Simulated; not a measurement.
A surface is cut from this relaxed crystal of Ti6O:

```
Ti O
1.0
     5.11489    0.00000    0.00000
    -2.55745    4.42963    0.00000
     0.00000    0.00000    4.74921
Ti O
6 1
Cartesian
  1.6937 0.0000 1.2361
  -0.8469 1.4668 1.2361
  1.7106 2.9628 1.2361
  -1.7106 2.9628 3.5132
  3.4211 0.0000 3.5132
  0.8469 1.4668 3.5132
  0.0000 0.0000 0.0000
```

Miller indices refer to the conventional cell of P-31m (No. 162), a = 5.115 Å, b = 5.115 Å, c = 4.749 Å, α = 90.00°, β = 90.00°, γ = 120.00°.

Consider the (100) slab of 9 planes, 11.8 Å thick with 15 Å of vacuum as cut; outer planes Ti (top) and Ti (bottom), all atoms relaxed.

Computed with DFT PBE, scalar-relativistic, plane waves, PAW. Cutoff 420 eV; k points 7×7×1 on the computed 21-atom cell (Γ-centred); Gaussian smearing, width 0.10 eV; no spin polarisation. A dipole correction removes the field between periodic images along c.

Task: Predict the surface energy (mean of both faces).

Result: 1.98 J/m².

Task: Predict the work function.

Result: 3.23 eV.

Task: The top two planes lie 1.467 Å apart in the bulk. How does relaxation change this?

Result: The spacing becomes 1.356 Å (-7.5 %).

Spin polarisation was left out, and a magnetic state may lie lower.

Run times: 4 of the runs behind this (inputs of 7 to 21 atoms) took 31 s to 4.3 min of wall time each, on 2 to 4 threads of Intel Xeon 6975P-C (Granite Rapids) or Intel Xeon Platinum 8488C (Sapphire Rapids). The hosts were shared, and the program was a development build.
